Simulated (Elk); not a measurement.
# Ag in Elk: single point with PBE

Aim: the single point of Ag with PBE.

Everything below comes from runs of Elk 11.2.3 (patched build). Logs are shortened: lines on timing, memory, paths and dates and some standing lists are left out, and cuts for length are marked.

### Step 1. The cell of the first run

The cell holds a slab with vacuum, 6 atoms: a = 2.930 Å, b = 2.930 Å, c = 26.975 Å, α = 90.00°, β = 90.00°, γ = 120.00°.

### Step 2. Single point, PBE (the (0 0 1) slab of Ag, cut from the database cell, not relaxed)

Input file elk.in:

```
tasks
  0
  33
  43
  53

xctype
  20

rgkmax
  8.0

gmaxvr
  14.0

lmaxapw
  9

lmaxo
  8

nrmtscf
  1.5

nempty
  8

epspot
  1e-06

epsengy
  1e-05

maxscl
  120

stype
  3

swidth
  0.001837466

tforce
  .true.

plot3d
  0 0 0
  1 0 0
  0 1 0
  0 0 1
  11 11 97

tshift
  .false.

sppath
  './'

avec
  5.53689391769 0.00000000000 0.00000000000
  -2.76844695879 4.79509079075 0.00000000000
  0.00000000000 0.00000000000 50.97536221178

atoms
  1
  'Ag.in'
  6
  0.6666666667 0.3333333334 0.2780352178   0.000 0.000 0.000
  0.3333333333 0.6666666666 0.3668211307   0.000 0.000 0.000
  0.6666666667 0.3333333334 0.4556070436   0.000 0.000 0.000
  0.3333333333 0.6666666666 0.5443929564   0.000 0.000 0.000
  0.6666666667 0.3333333334 0.6331788693   0.000 0.000 0.000
  0.3333333333 0.6666666666 0.7219647822   0.000 0.000 0.000

ngridk
  7 7 1
```

Input file Ag.in:

```
 'Ag'                                       : spsymb
 'silver'                                   : spname
  -47.0000                                  : spzn
   196631.6998                              : spmass
  0.291730E-06    2.6000    45.2731    600    : rminsp, rmt, rmaxsp, nrmt
  15                                        : nstsp
   1   0   1   2.00000  T                   : nsp, lsp, ksp, occsp, spcore
   2   0   1   2.00000  T
   2   1   1   2.00000  T
   2   1   2   4.00000  T
   3   0   1   2.00000  T
   3   1   1   2.00000  T
   3   1   2   4.00000  T
   3   2   2   4.00000  T
   3   2   3   6.00000  T
   4   0   1   2.00000  F
   4   1   1   2.00000  F
   4   1   2   4.00000  F
   4   2   2   4.00000  F
   4   2   3   6.00000  F
   5   0   1   1.00000  F
   1                                        : apword
    0.1500   0  F                           : apwe0, apwdm, apwve
   0                                        : nlx
   6                                        : nlorb
   0   2                                    : lorbl, lorbord
    0.1500   0  F                           : lorbe0, lorbdm, lorbve
    0.1500   1  F
   1   2                                    : lorbl, lorbord
    0.1500   0  F                           : lorbe0, lorbdm, lorbve
    0.1500   1  F
   2   2                                    : lorbl, lorbord
    0.1500   0  F                           : lorbe0, lorbdm, lorbve
    0.1500   1  F
   0   2                                    : lorbl, lorbord
    0.1500   0  F                           : lorbe0, lorbdm, lorbve
   -3.4920   0  T
   1   2                                    : lorbl, lorbord
    0.1500   0  F                           : lorbe0, lorbdm, lorbve
   -2.0961   0  T
   2   2                                    : lorbl, lorbord
    0.1500   0  F                           : lorbe0, lorbdm, lorbve
   -0.2735   0  T
```

Potentials or basis: APW+lo.

The run is started by

```bash
$ OMP_NUM_THREADS=8 elk
```

INFO.OUT:

```text
┌─────────────────────────┐
│ Elk code version 11.2.3 │
└─────────────────────────┘

All units are atomic (Hartree, Bohr, etc.)

┌─────────────────────────────────────────────────┐
│ Ground-state run starting from atomic densities │
└─────────────────────────────────────────────────┘

Lattice vectors :
   5.536893918       0.000000000       0.000000000
  -2.768446959       4.795090791       0.000000000
   0.000000000       0.000000000       50.97536221

Reciprocal lattice vectors :
   1.134785206      0.6551685444      -0.000000000
   0.000000000       1.310337089       0.000000000
   0.000000000      -0.000000000      0.1232592577

Unit cell volume      :    1353.391230
Brillouin zone volume :   0.1832804942

Muffin-tin inner radius fraction :   0.1000000000E-01

Nuclei treated as point charges

Species : 1 (Ag)
 parameters loaded from : Ag.in
 name : silver
 nuclear charge    :   -47.00000000
 electronic charge :    47.00000000
 atomic mass :    196631.6998
 muffin-tin radius :    2.600000000
 number of radial points in muffin-tin :    897
 inner part over the whole radius :   0.9903506966E-02
 number on inner part of muffin-tin    :    645
 approximate nuclear radius :   0.8648227117E-04
 number of mesh points to nuclear radius :    334
 atomic positions (lattice), magnetic fields (Cartesian) :
  1 :  -0.33333333  0.33333333  0.27803522    0.00000000  0.00000000  0.00000000
  2 :   0.33333333 -0.33333333  0.36682113    0.00000000  0.00000000  0.00000000
  3 :  -0.33333333  0.33333333  0.45560704    0.00000000  0.00000000  0.00000000
  4 :   0.33333333 -0.33333333 -0.45560704    0.00000000  0.00000000  0.00000000
  5 :  -0.33333333  0.33333333 -0.36682113    0.00000000  0.00000000  0.00000000
  6 :   0.33333333 -0.33333333 -0.27803522    0.00000000  0.00000000  0.00000000

Total number of atoms per unit cell :    6
Total muffin-tin volume :    441.7330598
 ratio of muffin-tin to unit cell volume :   0.3263897757

Spin treatment :
 spin-unpolarised

Number of Bravais lattice symmetries :   24
Number of crystal symmetries         :   12
Crystal has inversion symmetry
Real symmetric eigensolver will be used

k-point grid :      7     7     1
k-point offset :    0.000000000       0.000000000       0.000000000
k-point set is reduced with full crystal symmetry group
Total number of k-points :        8

Muffin-tin radius times maximum |G+k| :    8.000000000
 using average radius
Maximum |G+k| for APW functions       :    3.076923077
Maximum (1/2)|G+k|²                   :    4.733727811
Maximum |G| for potential and density :    14.00000000
Constant for pseudocharge density :    9
 order of it for each species :   16
 order of it for pair densities of each species (exact exchange by exxq0 0: 18) :   13
Radial integration step length :    1

[... 133 lines left out ...]
Absolute change in total energy (target)   :   0.8665280838E-01 (  0.1000000000E-04)

[... 16 loops left out; their totals and residuals stand in TOTENERGY.OUT and RMSDVS.OUT ...]

┌──────────────────┐
│ Loop number : 19 │
└──────────────────┘

Energies :
 Fermi                       :     0.50625639683883E-01
 sum of occupied eigenvalues :     -19155.400846434
 electron kinetic            :      33379.435833575
 core electron kinetic       :      32201.638398539
 Coulomb                     :     -64386.379139582
 Coulomb potential           :     -51364.836377747
 nuclear-nuclear             :      14133.715422029
 electron-nuclear            :     -105739.04742368
 Madelung                    :     -38703.960950709
 xc potential                :     -1170.0003022632
 exchange                    :     -881.76875357225
 correlation                 :     -15.093572901116
 electron entropic           :    -0.61547818184569E-03
 total energy                :     -31903.806247958
[... 11 lines left out ...]
 valence                     :    114.0000000
 interstitial                :    6.418885534
 muffin-tins (core leakage)
  species : 1 (Ag)
   atom 1                    :    45.89213412     ( -0.1153543153E-05)
   atom 2                    :    45.94932263     ( -0.1153542417E-05)
   atom 3                    :    45.94910049     ( -0.1153542573E-05)
   atom 4                    :    45.94910049     ( -0.1153542573E-05)
   atom 5                    :    45.94932263     ( -0.1153542417E-05)
   atom 6                    :    45.89213412     ( -0.1153543153E-05)
 total in muffin-tins        :    275.5811145
 total calculated charge     :    281.9982384
 total charge                :    282.0000000
 error                       :   0.1761572251E-02

RMS change in Kohn-Sham potential (target) :   0.5751430240E-07 (  0.1000000000E-05)
Absolute change in total energy (target)   :   0.4547251592E-05 (  0.1000000000E-04)

Convergence targets achieved

┌──────────────────┐
│ Loop number : 20 │
└──────────────────┘

Energies :
 Fermi                       :     0.50625623036454E-01
 sum of occupied eigenvalues :     -19155.400850244
 electron kinetic            :      33379.435832024
 core electron kinetic       :      32201.638395817
 Coulomb                     :     -64386.379139523
 Coulomb potential           :     -51364.836369023
 nuclear-nuclear             :      14133.715422029
 electron-nuclear            :     -105739.04743223
 Madelung                    :     -38703.960955012
 xc potential                :     -1170.0003132442
 exchange                    :     -881.76875358406
 correlation                 :     -15.093572888926
 electron entropic           :    -0.61547815337995E-03
 total energy                :     -31903.806249451
[... 11 lines left out ...]
 valence                     :    114.0000000
 interstitial                :    6.418885292
 muffin-tins (core leakage)
  species : 1 (Ag)
   atom 1                    :    45.89213415     ( -0.1153543153E-05)
   atom 2                    :    45.94932266     ( -0.1153542751E-05)
   atom 3                    :    45.94910055     ( -0.1153541863E-05)
   atom 4                    :    45.94910055     ( -0.1153541863E-05)
   atom 5                    :    45.94932266     ( -0.1153542751E-05)
   atom 6                    :    45.89213415     ( -0.1153543153E-05)
 total in muffin-tins        :    275.5811147
 total calculated charge     :    281.9982384
 total charge                :    282.0000000
 error                       :   0.1761572318E-02

┌──────────────────────────────┐
│ Self-consistent loop stopped │
└──────────────────────────────┘

Wrote STATE.OUT

Warning : forces can be off the total's slope at a low rgkmax or by a GGA

Forces :
 species :    1 (Ag)
  atom :    1
   Hellmann-Feynman          :    -0.00000000    0.00000000    0.54246441
   IBS                       :     0.00000000   -0.00000000   -0.54152781
   total force               :    -0.00000000   -0.00000000    0.00093661
   total magnitude           :     0.00093661
  atom :    2
   Hellmann-Feynman          :     0.00000000   -0.00000000   -0.08460921
   IBS                       :    -0.00000000    0.00000000    0.08240017
   total force               :     0.00000000   -0.00000000   -0.00220904
   total magnitude           :     0.00220904
  atom :    3
   Hellmann-Feynman          :    -0.00000000    0.00000000    0.14679093
   IBS                       :     0.00000000   -0.00000000   -0.14514065
   total force               :    -0.00000000   -0.00000000    0.00165028
   total magnitude           :     0.00165028
  atom :    4
   Hellmann-Feynman          :     0.00000000   -0.00000000   -0.14679093
   IBS                       :    -0.00000000    0.00000000    0.14514065
   total force               :     0.00000000   -0.00000000   -0.00165028
   total magnitude           :     0.00165028
  atom :    5
   Hellmann-Feynman          :    -0.00000000    0.00000000    0.08460921
   IBS                       :     0.00000000   -0.00000000   -0.08240017
   total force               :    -0.00000000    0.00000000    0.00220904
   total magnitude           :     0.00220904
  atom :    6
   Hellmann-Feynman          :     0.00000000    0.00000000   -0.54246441
   IBS                       :    -0.00000000   -0.00000000    0.54152781
   total force               :     0.00000000   -0.00000000   -0.00093661
   total magnitude           :     0.00093661
```

stdout:

```text
┌─────────────────────────────────┐
│ Elk code version 11.2.3 started │
└─────────────────────────────────┘

Info(readinput): the functional depends on the density's gradient
 twice the muffin-tin radial points are taken where nrmtscf is not given

┌──────────────────┐
│ Current task : 0 │
└──────────────────┘

┌───────────────────┐
│ Current task : 33 │
└───────────────────┘

Info(rhoplot): 3D density plot written to RHO3D.OUT

┌───────────────────┐
│ Current task : 43 │
└───────────────────┘

Info(potplot):
 3D Coulomb potential plot written to VCL3D.OUT
 3D exchange-correlation potential plot written to VXC3D.OUT

┌───────────────────┐
│ Current task : 53 │
└───────────────────┘

Info(elfplot): 3D ELF plot written to ELF3D.OUT

┌──────────────────┐
│ Elk code stopped │
└──────────────────┘
```

EQATOMS.OUT:

```text
Species :    1 (Ag)
 atom    1 is equivalent to atom(s)
   1   6
 atom    2 is equivalent to atom(s)
   2   5
 atom    3 is equivalent to atom(s)
   3   4
 atom    4 is equivalent to atom(s)
   3   4
 atom    5 is equivalent to atom(s)
   2   5
 atom    6 is equivalent to atom(s)
   1   6
```

Run time: 36 s. Hardware: 8 threads of Arm Neoverse V2, shared host; peak memory 0.61 GiB.

What came out:

- Free energy: -868146.7946 eV
- Largest force: 0.114 eV/Å
- Band gap on the k mesh: none (metal or under the smearing width)
- Work function: 4.35 eV
- Density of states at the Fermi level: 1.97 states/eV per cell

Forces in eV/Å, atoms in the order of the input:
```
Ag   0.000  0.000  0.048
Ag   0.000  0.000 -0.114
Ag   0.000  0.000  0.085
Ag   0.000  0.000 -0.085
Ag   0.000  0.000  0.114
Ag   0.000  0.000 -0.048
```

Caveat: levels beside a vacuum are less certain in this program; with lmaxo under 10 this program's forces and energies of distorted or low-symmetry cells aren't converged; forces at this basis size can be off by some per cent.
